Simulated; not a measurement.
**Zone-centre phonons of Li2HfN2: input and output**

The calculation used an electronic-structure code, DFT PBE, scalar-relativistic, plane waves, PAW.

It can be run as:
```bash
dft run input.yaml --threads 1 --pin off --backend cpu --events-out ev --progress --plain --runs-dir out  # memory cap (--max-ram) not shown
```

Input (bare energies are in eV):
```yaml
crystal:
  lattice:
    - [3.2585337919, 0.0, 0.0]
    - [-1.629266896, 2.8219730429, 0.0]
    - [0.0, 0.0, 5.4685443889]
  atoms:
    - { symbol: Li, position: [0.6666666667, 0.3333333333, 0.3817976719] }
    - { symbol: Li, position: [0.3333333333, 0.6666666667, 0.6182023281] }
    - { symbol: Hf, position: [0.0, 0.0, 0.0] }
    - { symbol: "N", position: [0.6666666667, 0.3333333333, 0.7783771989] }
    - { symbol: "N", position: [0.3333333333, 0.6666666667, 0.2216228011] }
basis:
  ecutwfc: 420
kpoints:
  mp_grid: { grid: [9, 9, 6] }
hamiltonian:
  xc: pbe
scf:
  occupations: { method: fixed }
output:
  eigenvalues: true
phonons:
  method: dfpt
  dielectric: true
  rigid_motions: translations
  eigenvectors: true
```

The end of the output:
```
--- Phonons (Γ-DFPT): 6 representative perturbations + reference, on 140 of 486 k-points (Σ response iterations 22) ---
  k mesh reduced under 2 symmetry operations, with k and −k counted as one. Each operation leaves every solved perturbation unchanged. A smaller set is not considered because the run solves the response ...
  ASR residual: 2.617e-4 → 0.000e0 eV/Å²; symmetrization residual: 2.716e-5 eV/Å²
  ASR residual per site (eV/Å²): 7.11e-5 7.11e-5 6.97e-5 2.62e-4 2.62e-4
  Γ frequencies (cm⁻¹): 0.00 0.00 0.00 181.79 181.79 403.56 414.82 414.82 440.74 440.74 481.58 512.10 529.63 529.63 630.06
  ε∞ (high-frequency dielectric tensor):
        8.086110     0.000000    -0.000000
        0.000000     8.086110    -0.000000
       -0.000000    -0.000000     5.252445
  ε⁰ (static dielectric tensor: ions relaxed, cell fixed):
       47.739609    -0.000000    -0.000000
       -0.000000    47.739609    -0.000000
       -0.000000    -0.000000    13.021784
  ε⁰ − ε∞ (ionic part):
       39.653499    -0.000000    -0.000000
       -0.000000    39.653499    -0.000000
       -0.000000    -0.000000     7.769338
  softest optical mode at Γ: 181.79 cm⁻¹; the repairs (sum rule, projections) moved no ω² at Γ by more than (4.59 cm⁻¹)²
  Born effective charges Z* (e; rows j = field, columns β = displacement):
    site 0:
         0.73304   -0.00000   -0.00000
        -0.00000    0.73304   -0.00000
        -0.00000   -0.00000    1.28460
    site 1:
         0.73304    0.00000   -0.00000
        -0.00000    0.73304   -0.00000
        -0.00000   -0.00000    1.28460
    site 2:
         6.07635    0.00000   -0.00000
         0.00000    6.07635   -0.00000
        -0.00000   -0.00000    2.39117
    site 3:
        -3.77121   -0.00000    0.00000
         0.00000   -3.77121    0.00000
         0.00000    0.00000   -2.48018
    site 4:
        -3.77121   -0.00000    0.00000
        -0.00000   -3.77121    0.00000
         0.00000    0.00000   -2.48018
  Z* charge neutrality: 3.997e-3 e pre-enforcement
  solved inside a basis spanned on kpoints, on 10×10×6 k-points, its susceptibility summed on 14×14×8: ε∞ is read to err by 2.6e-2, Z* by 4.0e-2 e (field_mesh: kpoints solves on kpoints); Z* is corrected for ...
  optical modes at Γ without the LO–TO term, one row a degenerate level:
      ω (cm⁻¹) modes IR ((D/Å)²/amu)
        181.79      2            51.8311
        403.56      1            24.7815
        414.82      2             0.0000
        440.74      2            58.5591
        481.58      1             7.1927
        512.10      1             0.0000
        529.63      2             0.0000
        630.06      1             0.0000
  optical modes at Γ + LO–TO along q̂ = [1.0000, 0.0000, 0.0000]:
      ω (cm⁻¹) modes IR ((D/Å)²/amu)
        181.79      1            25.9156
        297.47      1             3.2893
        403.56      1            24.7815
        414.82      2             0.0000
        440.74      1            29.2795
        481.58      1             7.1927
        512.10      1             0.0000
        529.63      2             0.0000
        630.06      1             0.0000
        654.47      1            51.9058
  optical modes at Γ + LO–TO along q̂ = [0.0000, 1.0000, 0.0000]:
      ω (cm⁻¹) modes IR ((D/Å)²/amu)
        181.79      1            25.9156
        297.47      1             3.2893
        403.56      1            24.7815
        414.82      2             0.0000
        440.74      1            29.2795
        481.58      1             7.1927
        512.10      1             0.0000
        529.63      2             0.0000
        630.06      1             0.0000
        654.47      1            51.9058
  optical modes at Γ + LO–TO along q̂ = [0.0000, 0.0000, 1.0000]:
      ω (cm⁻¹) modes IR ((D/Å)²/amu)
        181.79      2            51.8311
        414.82      2             0.0000
        440.74      2            58.5591
        461.17      1             0.5217
        512.10      1             0.0000
        529.63      2             0.0000
        630.06      1             0.0000
        663.56      1            31.4525
```

Spin–orbit coupling is left out, which matters for heavy elements.

Run time: the PBE phonon run behind this needed 3.8 min of wall time on one thread (processor not recorded). The program was a development build.
